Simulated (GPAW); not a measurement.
Runs of GPAW 26.7.0 on Sn. The structure is tetragonal, space group I4_1/amd (No. 141). Conventional cell: a = 5.880 Å, b = 5.880 Å, c = 3.199 Å, α = 90.00°, β = 90.00°, γ = 90.00°. Sn (site symmetry -4m2) has 6 Sn at 3.05 to 3.20 Å as nearest neighbours. 

```csv
task,level,cell,k mesh,optimizer,fmax,max steps,convergence,gap on the mesh (eV),pressure (GPa),relaxed volume (Å³/atom)
single point,PBEsol,"atoms moved at random, drawn with an rms of 0.05 Å",9 × 9 × 9,-,-,-,-,none,-1.7,-
relaxation of cell and atoms,PBEsol,relaxed,7 × 7 × 7,BFGS,0.02 eV/Å,60,density=1e-05 forces=0.0001,none,-0.1,26.70
relaxation of cell and atoms,PBEsol+D3(BJ)+ATM,relaxed,7 × 7 × 7,BFGS,0.02 eV/Å,60,density=1e-05 forces=0.0001,none,0.0,(a)
relaxation of cell and atoms,PBEsol+D4,relaxed,7 × 7 × 7,BFGS,0.02 eV/Å,60,density=1e-05 forces=0.0001,none,0.0,(b)
relaxation of cell and atoms,PBEsol+D3(BJ),relaxed,7 × 7 × 7,BFGS,0.02 eV/Å,60,density=1e-05 forces=0.0001,none,0.1,25.53
single point,PBEsol,as given,9 × 9 × 9,-,-,-,-,none,-1.7,-
relaxation of cell and atoms,PBEsol+D3,relaxed,7 × 7 × 7,BFGS,0.02 eV/Å,60,density=1e-05 forces=0.0001,none,0.0,26.33
```

Alike in all rows: potentials or basis PAW data sets generated in the run's folder for this functional, pw; no spin polarisation; cutoff (eV) 600; smearing fermi-dirac 0.05 eV.

**Question.** Estimate the missing entries.

**Answer.** (a) 25.63; (b) 25.99.

Caveats: the real-space grid changes only in steps as the cell moves (some runs); pairwise dispersion overbinds metals, which lowers pressure and volume (some runs).

A k mesh can miss the band edges, and the runs leave out spin-orbit coupling on Sn.

A gap of «none» marks a metal or a gap under the smearing width.

Time and hardware: 7 timed runs behind this (inputs of 2 atoms) took 28 s to 5.7 min of wall time each (median 4.7 min), on one thread of AMD EPYC 7571 or AMD EPYC 9R45 (Zen 5). Of these: PBEsol single point (2 runs), 28 s to 2.2 min each; PBEsol+D3 cell relaxation, 4.6 min; PBEsol+D4 cell relaxation, 4.7 min; PBEsol cell relaxation, 5.4 min; PBEsol+D3(BJ) cell relaxation, 5.7 min. The times give a sense of scale, and aren't a controlled comparison. The hosts were shared, so the times are rough.
